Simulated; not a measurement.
CuO:

```
Cu O
1.0
    -2.34185    1.71130    0.00000
     0.85003    0.00000   -5.05787
    -2.34185   -5.13390    0.00000
Cu O
4 4
Direct
  0.24800 0.00060 0.24330
  0.74800 0.00060 0.74330
  0.99800 0.50060 0.49330
  0.49800 0.50060 0.99330
  0.70720 0.75060 0.28410
  0.20720 0.75060 0.78410
  0.78880 0.25060 0.20250
  0.30482 0.24579 0.75612
```

* Program: an electronic-structure code
* Task: relaxation of cell and atoms
* Functional: RPBE
* Dispersion: D3(BJ)
* Potentials or basis: built-in PAW
* Cutoff: 420 eV (not typed: the program's choice for these potentials)
* k mesh: 9 × 5 × 5
* Occupations: fermi-dirac, width 0.05 eV
* Spin: no spin polarisation

At the start: volume 10.13 Å³/atom.

Where does the relaxation end?

It ends after 16 steps and the volume is 8.84 Å³/atom (-12.8 %); space group C2/c (No. 15, to 0.05 Å).

Step by step:
```csv
step,energy change (eV),largest force (eV/Å),volume (Å³)
1,0.0000,2.7424,81.08
2,-0.4304,2.0107,76.99
3,-0.7379,0.4959,73.25
4,-0.8425,0.1819,71.12
5,-0.8555,0.0519,71.09
6,-0.8579,0.0124,71.15
7,-0.8578,0.0048,71.18
8,-0.8580,0.0048,71.15
9,-0.8454,0.0052,71.15
10,-0.8476,0.0215,70.90
11,-0.8489,0.0077,70.77
12,-0.8489,0.0030,70.77
13,-0.8489,0.0012,70.78
14,-0.8475,0.0011,70.78
15,-0.8477,0.0013,70.74
16,-0.8476,0.0013,70.74
```

Final structure:
```
Cu O
1.0
    -2.42307    1.50555    0.12326
     1.14276   -0.00405   -4.89542
    -2.42894   -4.52468    0.11679
Cu O
4 4
Cartesian
  -1.2130 -0.7549 0.0600
  -3.6391 -2.2644 0.1800
  -3.0662 -0.7588 -2.2661
  -3.0690 -3.7739 -2.2692
  -1.5631 -0.4800 -3.5505
  -1.5660 -3.4951 -3.5537
  -2.1432 0.4719 -1.1017
  -2.1462 -2.5431 -1.1049
```

Caveat: the plane-wave basis is chosen anew once the cell has moved, so the energies of steps on either side of that aren't comparable; the pressure holds a Pulay correction of +0.7 GPa for the finite cutoff; the volume moved by -13 % from the deposited cell, more than functionals usually miss; the run has no spin polarisation; pairwise dispersion overbinds metals, which lowers pressure and volume; the PAW data sets come from PBE, with cores solved anew for the run's functional, which leaves a small shift of forces and pressure.

Cost: the RPBE+D3(BJ) cell relaxation behind this (8 atoms in its input) took 5.8 min of wall time on 4 threads of Arm Neoverse V1, with a peak memory of 0.7 GiB. Command: `dft run input.yaml --threads 4 --pin off --max-ram 11264MiB --backend cpu --events-out ev --progress --plain --runs-dir out`. The host was shared, so the time is rough. The program was a development build.
